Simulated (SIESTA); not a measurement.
MoSe2:

```
Mo Se
1.0
     1.66007    0.95844    6.85979
    -1.66007    0.95844    6.85979
     0.00000   -1.91688    6.85979
Mo Se
1 2
Cartesian
  0.0000 0.0000 13.7215
  0.0000 0.0000 5.2079
  0.0000 0.0000 8.5167
```

Measurements of this composition are mostly on another form, of space group No. 194.

Base run:

* Program: SIESTA 5.4.2
* Functional: LDA
* Potentials or basis: PseudoDojo 0.4 standard (LDA files)
* Basis: DZP (energy shift 0.003 Ry; two zetas on semicore shells)
* Grid cutoff: 800 Ry
* Energy shift: 0.003 Ry
* k mesh: 9 × 9 × 9
* Occupations: fermi-dirac, width 0.05 eV
* Spin: no spin polarisation

Its results: band gap on the k mesh 1.11 eV, indirect (least direct gap 1.42 eV); pressure -0.9 GPa; largest force 0.460 eV/Å.

Problem. The run is repeated on the same cell with these changes: functional from LDA to PBEsol; potentials or basis from PseudoDojo 0.4 standard (LDA files) to PseudoDojo 0.4 standard (PBEsol files). What comes out?

Solution. Band gap on the k mesh 1.12 eV, indirect (least direct gap 1.42 eV); pressure 1.4 GPa; largest force 0.654 eV/Å.

Caveats: the basis of atomic orbitals isn't converged, which shifts pressures, moduli and gaps.

Wall time of the runs with 3 atoms in the input: LDA band structure, 5.8 min; PBEsol band structure, 6.1 min. They ran on one thread of Arm Neoverse V1. Launch command: `siesta < MoSe2.fdf > MoSe2.out 2>&1`. This isn't a like-for-like benchmark. The hosts were shared, so the times are rough.
